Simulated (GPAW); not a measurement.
Here is a GPAW 26.7.0 calculation.

run.py

```python
from ase import Atoms
from ase.eos import EquationOfState
from ase.io import Trajectory
from ase.units import GPa
from gpaw import GPAW, PW, setup_paths

setup_paths.insert(0, '.')

atoms = Atoms(['W', 'Ta', 'Ta', 'Ta'],
              cell=[[0.0, 3.2671732, 3.2671732],
                    [3.2671732, 0.0, 3.2671732],
                    [3.2671732, 3.2671732, 0.0]],
              scaled_positions=[[0.0, 0.0, 0.0],
                                [0.5, 0.5, 0.5],
                                [0.75, 0.75, 0.75],
                                [0.25, 0.25, 0.25]],
              pbc=True)

traj = Trajectory('eos.traj', 'w')
volumes, energies = [], []
for x in [0.94, 0.96, 0.98, 1.0, 1.02, 1.04, 1.06]:
    a = atoms.copy()
    a.set_cell(atoms.cell * x**(1 / 3), scale_atoms=True)
    calc = GPAW(mode=PW(600),
                xc='PBEsol',
                kpts={'size': (7, 7, 7), 'gamma': True},
                occupations={'name': 'fermi-dirac', 'width': 0.05},
                nbands=48,
                convergence={'density': 1e-05, 'energy': 1e-05},
                maxiter=150,
                txt=f'eos-{x:.2f}.txt')
    a.calc = calc
    energies.append(a.get_potential_energy(force_consistent=True))
    volumes.append(a.get_volume())
    p = -a.get_stress()[:3].mean() / GPa
    calc.write(f'eos-{x:.2f}.gpw')
    traj.write(a)
    print(f'{x:.2f} {volumes[-1]:10.4f} A^3 {energies[-1]:14.6f} eV {p:9.3f} GPa', flush=True)

v0, e0, B = EquationOfState(volumes, energies, eos='birchmurnaghan').fit()
print(f'V0 = {v0:.4f} A^3, E0 = {e0:.6f} eV, B0 = {B / GPa:.2f} GPa')
```

Potentials or basis: PAW data sets generated in the run's folder for this functional, pw.

Launch:

```sh
$ gpaw-setup -f PBEsol Ta W
$ OMP_NUM_THREADS=1 python run.py
```

Q: Estimate the bulk modulus.

A: 236 GPa.

Q: Predict the pressure derivative of the bulk modulus.

A: 3.6.

Q: What does it give for the equilibrium volume?

A: 17.07 Å³/atom.

Energy against volume, from the lowest point:
```tsv
volume (Å³/atom)	energy (meV/atom)
16.391	21.37
16.740	4.95
17.089	0.00
17.438	5.52
17.786	20.59
18.135	44.33
18.484	75.93
```

The run has no spin-orbit coupling, so splittings on Ta, W are missing.

Run time: the PBEsol equation of state behind this (4 atoms in its input) needed 5.6 min on one thread of Arm Neoverse V2. The host was shared, so the time is rough.
